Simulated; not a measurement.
## VIr$_{3}$: input and output of an SCF run

VIr$_{3}$ is taken as a measured crystal structure (space group Pm-3m), 4 atoms in the cell. Source: COD entry 1538096; it may be a high-temperature, high-pressure or metastable form.

Theory: DFT, PBE, PAW, plane waves, scalar-relativistic.

Input:

```yaml
crystal:
  lattice:
    - [3.81, 0.0, 0.0]
    - [0.0, 3.81, 0.0]
    - [0.0, 0.0, 3.81]
  atoms:
    - { symbol: V, position: [0.0, 0.0, 0.0] }
    - { symbol: Ir, position: [0.0, 0.5, 0.5] }
    - { symbol: Ir, position: [0.5, 0.0, 0.5] }
    - { symbol: Ir, position: [0.5, 0.5, 0.0] }
hamiltonian:
  xc: pbe
  pseudopotentials: { kind: paw }
basis:
  ecutwfc: 420
kpoints:
  mp_grid: { grid: [6, 6, 6] }
scf:
  occupations: { method: fermi_dirac, width: 0.1 }
  lower_state_search: "off"
output:
  forces: true
  stress: true
magnetization:
  spin_polarized: true
```

What the program printed (shortened):

```
band count auto-derived: 42 (N_el = 64.0; filled up to band 32; 39 by the electrons, moments and atoms)
Pseudopotentials: kind: paw
Pseudopotential: V, paw, valence charge 13, recommended cutoff 420 eV (normal), V.paw
Pseudopotential: Ir, paw, valence charge 17, recommended cutoff 420 eV (normal), Ir.paw
Functional definition: PBE
Crystal: 4 atoms, lattice volume = 55.306 Å³
Basis set: ecut = 420 eV, 1045 PW (Γ), exchange–correlation on 54×54×54 points (8 copies of the dense FFT grid, shifted against one another)
Bands: 42, of which v1, the nominal top of the filled ones, is band 32 counted from 1 (31 counted from 0)
Symmetry: 48 space group operations
Space group: Pm-3m (ITA 221), of the structure as read, at distance tolerance 3.8e-5 Å
k-points: 20 of 216
Non-local potential: V, projectors of the file, l = 0: 3, l = 1: 2, l = 2: 3, l = 3: 1
Non-local potential: Ir, projectors of the file, l = 0: 3, l = 1: 2, l = 2: 2, l = 3: 1
Initial density: superposition of atomic densities (chi_scale 0.1, normalization cell, long waves kept (reshape's long-wave potential 0.00 eV rms))
Initial wavefunctions: pseudopotential atomic-orbital guess
Functional: x = pbe(κ = 0.804, μ = 0.2195149727645171), c = pbe(β = 0.06672455060314922)
SCF iter   1: F=—  HF=-38724.012092 eV  |F-HF|=—  |Δ(HF+E_count)|=         —  Δρ=1.29e-1 (↑1.29e-1 ↓1.29e-1)  dr2=6.46e1  dr2_m=0.00e0  M=0.000 μB ∫|m|=0.000 μB  β_m=0.30  ethr=3.10e-3  ⟨swp⟩=4.8  Hψ=2646  notcnv=0  defer=5
preconditioner: auto → Kerker (q_TF=auto, 2.795 Å⁻¹)  [metal: Δε(μ)=0.032 eV  Ē_g=7.332 eV  σ=0.100 eV  W_gap=0.08  n_scr=18 (ndim 8)  ℏωp=28.2 eV  f_vac=0.000  D(μ)=3.35/eV (n_scr^D=32)]
spin=Collinear: Kerker preconditioning applied to the charge; magnetization (m = ρ↑ − ρ↓) channel mixes plain (no charge-response kernel on spin).
SCF iter   2: F=—  HF=-38722.556614 eV  |F-HF|=—  |Δ(HF+E_count)|=    1.46e0  Δρ=8.07e-2 (↑8.07e-2 ↓8.07e-2)  dr2=1.69e1  dr2_m=0.00e0  M=0.000 μB ∫|m|=0.000 μB  β_m=0.25  ethr=3.10e-3  ⟨swp⟩=3.1  Hψ=1898  notcnv=0  defer=13
SCF iter   3: F=—  HF=-38720.800586 eV  |F-HF|=—  |Δ(HF+E_count)|=    1.76e0  Δρ=3.88e-2 (↑3.88e-2 ↓3.88e-2)  dr2=3.02e0  dr2_m=0.00e0  M=0.000 μB ∫|m|=0.000 μB  β_m=0.26  ethr=3.10e-3  ⟨swp⟩=2.4  Hψ=1532  notcnv=0  defer=19
SCF iter   4: F=—  HF=-38720.994662 eV  |F-HF|=—  |Δ(HF+E_count)|=   1.94e-1  Δρ=5.87e-2 (↑5.87e-2 ↓5.87e-2)  dr2=1.35e1  dr2_m=0.00e0  M=0.000 μB ∫|m|=0.000 μB  β_m=0.50  ethr=3.10e-3  ⟨swp⟩=2.5  Hψ=1483  notcnv=0  defer=17  recentre
SCF iter   5: F=—  HF=-38715.018528 eV  |F-HF|=—  |Δ(HF+E_count)|=    5.98e0  Δρ=1.44e-1 (↑1.44e-1 ↓8.16e-2)  dr2=8.98e0  dr2_m=5.58e0  M=6.216 μB ∫|m|=6.216 μB  ethr=3.10e-3  ⟨swp⟩=2.0  Hψ=1155  notcnv=0  defer=9
Mixer restart at iter 5: flushing history
SCF iter   6: F=—  HF=-38719.196667 eV  |F-HF|=—  |Δ(HF+E_count)|=         —  Δρ=7.07e-2 (↑5.69e-2 ↓7.07e-2)  dr2=2.49e0  dr2_m=1.72e0  M=1.977 μB ∫|m|=2.013 μB  β_m=0.54  ethr=3.10e-3  ⟨swp⟩=3.4  Hψ=2726  notcnv=0  defer=30
SCF iter   7: F=—  HF=-38720.460824 eV  |F-HF|=—  |Δ(HF+E_count)|=    1.26e0  Δρ=1.05e-1 (↑1.05e-1 ↓5.37e-2)  dr2=9.71e0  dr2_m=2.03e0  M=0.442 μB ∫|m|=0.614 μB  β_m=0.38  ethr=3.10e-3  ⟨swp⟩=2.1  Hψ=3111  notcnv=0  defer=34  recentre
[... 5 iterations left out ...]
SCF iter  13: F=—  HF=-38720.302653 eV  |F-HF|=—  |Δ(HF+E_count)|=   1.96e-3  Δρ=9.86e-4 (↑8.30e-4 ↓9.86e-4)  dr2=2.01e-3  dr2_m=7.91e-5  M=0.005 μB ∫|m|=0.008 μB  β_m=0.95  ethr=3.16e-6  ⟨swp⟩=2.0  Hψ=2445  notcnv=0  defer=19
Mixer restart at iter 13: flushing history
SCF iter  14: F=—  HF=-38720.302641 eV  |F-HF|=—  |Δ(HF+E_count)|=         —  Δρ=8.60e-5 (↑8.60e-5 ↓8.60e-5)  dr2=1.09e-5  dr2_m=0.00e0  M=0.000 μB ∫|m|=0.000 μB  β_m=0.95  ethr=3.13e-6  ⟨swp⟩=4.5  Hψ=1643  notcnv=0  defer=4
SCF iter  15: F=—  HF=-38720.302643 eV  |F-HF|=—  |Δ(HF+E_count)|=   1.57e-6  Δρ=2.19e-4 (↑2.19e-4 ↓2.19e-4)  dr2=1.61e-4  dr2_m=0.00e0  M=0.000 μB ∫|m|=0.000 μB  β_m=0.95  ethr=1.70e-8  ⟨swp⟩=2.0  Hψ=1403  notcnv=0  defer=4
SCF iter  16: F=—  HF=-38720.302634 eV  |F-HF|=—  |Δ(HF+E_count)|=   8.64e-6  Δρ=7.24e-5 (↑7.24e-5 ↓7.24e-5)  dr2=1.70e-5  dr2_m=0.00e0  M=0.000 μB ∫|m|=0.000 μB  β_m=0.78  ethr=1.70e-8  ⟨swp⟩=2.0  Hψ=1332  notcnv=0  defer=4
SCF iter  17: F=—  HF=-38720.302633 eV  |F-HF|=—  |Δ(HF+E_count)|=   8.92e-7  Δρ=1.50e-5 (↑1.50e-5 ↓1.50e-5)  dr2=6.42e-7  dr2_m=0.00e0  M=0.000 μB ∫|m|=0.000 μB  β_m=0.84  ethr=1.70e-8  ⟨swp⟩=1.0  Hψ=831  notcnv=0  defer=4
SCF iter  18: F=-38720.302633 eV  HF=-38720.302633 eV  |F-HF|=1.03e-8  |Δ(HF+E_count)|=   3.62e-8  Δρ=1.88e-6 (↑1.88e-6 ↓1.88e-6)  dr2=1.24e-8  dr2_m=0.00e0  M=0.000 μB ∫|m|=0.000 μB  ethr=1.56e-10  ⟨swp⟩=2.2  Hψ=2372  notcnv=0
SCF 1 converged in 18 iterations: F = -38720.302633 eV  dr2 = 1.24e-8
  greatest PAW one-centre occupation: 1.000 electrons in one spin orbital (limit 2), on the Ir atom at site 2 (counted from 0), in its partial waves of l = 0
this state was not tested for a lower state beside it, because too few of the mixer's solves of this state at the end of the SCF gave a reading for the test (the SCF was short, the solves that were read can be of a state that the SCF has left, the mixer's history had been emptied shortly before, the bands' solves  [...]
SCF converged after 18 iterations
Magnetization: 0.0000 μB (32.0000 up, 32.0000 down)
Absolute magnetization: 0.0000 μB (∫|ρ↑−ρ↓|)
Spin contamination: 0.0000 ħ² per cell (⟨S²⟩ above its minimum at these occupations)
Per-site moments (μB) at R_I (Å): [(0.0, 1.1113), (0.0, 1.1113), (0.0, 1.1113), (0.0, 1.1113)]
Free energy (F): -38720.302633 eV
Harris-Foulkes:  -38720.302633 eV  (|F-HF|=1.03e-8)
Internal energy: -38720.221330 eV  (E = F + TS)
E sigma→0 (E₀):  -38720.261982 eV
Entropy (-TS):   -0.081303 eV (-20.326 meV/atom)
Fermi energy:    23.844450 eV
--- Per-component energies (eV) ---
  E_band       = -400.066738
  E_kinetic    = 2206.028104
  E_local      = -4093.617433  (includes V_loc(G=0)·N_el)
  E_nonlocal   = 169.845567
  E_hartree    = 1638.654210
  E_xc         = -936.372919
  E_vxc        = -1068.395196  (∫ρ·V_xc dr)
  E_paw        = -28781.597418  (= ΣΔE_a)
  E_vpaw       = -891.237448  (= ΣTr[D̂ρ^β])
  E_aug_tail   = 0.000429  (compensation charges beyond the density's cutoff)
  E_ewald      = -8923.161870
  E_smearing   = -0.081303  (= −TS)
  E_closure    = 0.000000  (closes the sum)
  Σ components = -38720.302633   (vs F -38720.302633, Δ=0.00e0)
--- Forces (eV/Å), atoms counted from 1 ---
  atom   1  V      0.00000000    -0.00000000     0.00000000
  atom   2  Ir     0.00000000    -0.00000000    -0.00000000
  atom   3  Ir     0.00000000    -0.00000000     0.00000000
  atom   4  Ir     0.00000000    -0.00000000     0.00000000
  max |Σ_I F_I| component: 1.58e-28 eV/Å
--- Stress (GPa, compression-positive) ---
        6.461556       0.000000       0.000000
        0.000000       6.461556       0.000000
        0.000000       0.000000       6.461556
  P = ⅓ Tr σ = 6.4616 GPa (64.616 kbar)
```

The run took 4.7 s on 2 threads of Intel(R) Xeon(R) Platinum 8175M CPU @ 2.50GHz, on a shared host, peak memory 0.45 GiB.
